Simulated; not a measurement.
Runs of the program on EuFe2As2. Symmetry: Fmmm, No. 69, orthorhombic system. The conventional cell has a = 5.498 Å, b = 5.555 Å, c = 12.059 Å, α = 90.00°, β = 90.00°, γ = 90.00°. Around Eu (site symmetry mmm) lie 8 As at 3.21 to 3.23 Å and 8 Fe at 3.59 Å. As (site symmetry mm2) has 4 Fe at 2.38 Å as nearest neighbours. Fe (site symmetry 222) is surrounded by 4 As at 2.38 Å.

```tsv
task	level	spin	cell	k mesh	points for each segment of the path	gap on the mesh (eV)	pressure (GPa)	moment (μB)	largest force (eV/Å)
band structure	PBEsol	collinear, ferromagnetic start	as given	7 × 7 × 7	14	none	-10.9	8.30	1.05
band structure	LDA	collinear, ferromagnetic start	as given	7 × 7 × 7	14	none	-14.3	7.99	1.43
band structure	RPBE	collinear, ferromagnetic start	as given	7 × 7 × 7	14	none	2.2	11.16	0.71
relaxation of cell and atoms	LDA	collinear, ferromagnetic start	relaxed	7 × 7 × 7	-	none	0.0	(b)	-
band structure	LDA	non-collinear, ferromagnetic start, SOC	as given	5 × 5 × 5	14	none	(a)	7.89	1.40
```

Alike in all rows: potentials or basis built-in PAW; cutoff (eV) 420; smearing fermi-dirac 0.05 eV.

Task: Fill in the values left out.

Result: (a) -14.5; (b) 6.78.

Caveats: without U or exact exchange the f levels are misplaced, which can close gaps and shift moments and volumes; the PAW data sets come from PBE, with cores solved anew for the run's functional, which leaves a small shift of forces and pressure; spin-orbit coupling is left out, which moves the levels of the heavy elements (some runs); forces of over 1 eV/Å show positions far from the minimum, so gaps and moduli don't describe the material at rest (some runs); the plane-wave basis is chosen anew once the cell has moved, so the energies of steps on either side of that aren't comparable (some runs).

A k mesh can miss the band edges, and rows without SOC leave out spin-orbit coupling on As, Eu.

A gap of «none» marks a metal or a gap under the smearing width.

Wall times with 5 atoms in the input: LDA band structure, 26 s; RPBE band structure, 32 s; LDA cell relaxation, 97 s; LDA band structure with spin-orbit coupling, 1.9 min; PBEsol band structure, 2.6 min. They ran on 2 threads of AMD EPYC 9R45 (Zen 5) or Intel Xeon Platinum 8175M (Skylake/Cascade Lake). Launch command: `dft run input.yaml --threads 2 --pin off --max-ram 5632MiB --backend cpu --events-out ev --progress --plain --runs-dir out`. The times give a sense of scale, and aren't a controlled comparison. The hosts were shared with other jobs. The program was a development build.
